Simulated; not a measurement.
HfPbO3:

```xyz
5
Lattice="4.1555 0.0000 0.0000 0.0000 4.1555 0.0000 0.0000 0.0000 4.1555" Properties=species:S:1:pos:R:3 pbc="T T T"
Pb    0.0000    0.0000    0.0000
Hf    2.0777    2.0777    2.0777
O     2.0777    2.0777    0.0000
O     2.0777    0.0000    2.0777
O     0.0000    2.0777    2.0777
```

The cell comes from a database or a generator and needn't be the stable form of this composition.

```yaml
Program: an electronic-structure code
Task: single point
Functional: PBE
Potentials_or_basis: built-in PAW
Cutoff: "420 eV (not typed: the program's choice for these potentials)"
k_mesh: 7 × 7 × 7
Occupations: fermi-dirac, width 0.05 eV
Spin: no spin polarisation
```

On this cell: pressure 1.2 GPa; largest force zero by symmetry; band gap on the k mesh 2.70 eV, indirect (least direct gap 2.82 eV).

The same run follows on a disturbed copy (atoms moved at random, drawn with an rms of 0.05 Å):

```
CELL_PARAMETERS angstrom
4.15548 0.00000 0.00000
0.00000 4.15548 0.00000
0.00000 0.00000 4.15548
ATOMIC_POSITIONS crystal
Pb 0.98970 0.99872 0.99316
Hf 0.50978 0.50098 0.49812
O 0.50494 0.50292 0.99597
O 0.50696 0.99911 0.49394
O 0.99465 0.50871 0.50084
```

Problem. What changes?

Solution. The energy moves by +5.3 meV/atom; pressure 1.6 GPa; largest force 0.846 eV/Å; band gap on the k mesh 2.71 eV, indirect (least direct gap 2.82 eV).

Forces in eV/Å, atoms in the order of the input:
```
Pb  -0.027 -0.081 -0.005
Hf  -0.724 -0.096 -0.122
O   -0.042 -0.031  0.106
O   -0.051  0.259  0.023
O    0.844 -0.052 -0.003
```

Stress tensor (GPa, compression positive):
```
 2.07 -0.02  0.01
-0.02  1.45 -0.01
 0.01 -0.01  1.43
```

Caveats: odd divisions of the mesh miss points on the zone boundary, where band edges often lie, so the gap on the mesh can be too wide; spin-orbit coupling is left out, which as a rule narrows the gap of such compounds by several tenths of an eV.

A k mesh can miss the band edges.

Run times: of two timed runs behind this (PBE single point; inputs of 5 atoms), the shorter took 2 s of wall time and the longer 22 s, on 2 threads of Arm Neoverse V1. Launch command: `dft run input.yaml --threads 2 --pin off --max-ram 5120MiB --backend cpu --events-out ev --progress --plain --runs-dir out`. The hosts were shared, so the times are rough. The program was a development build.
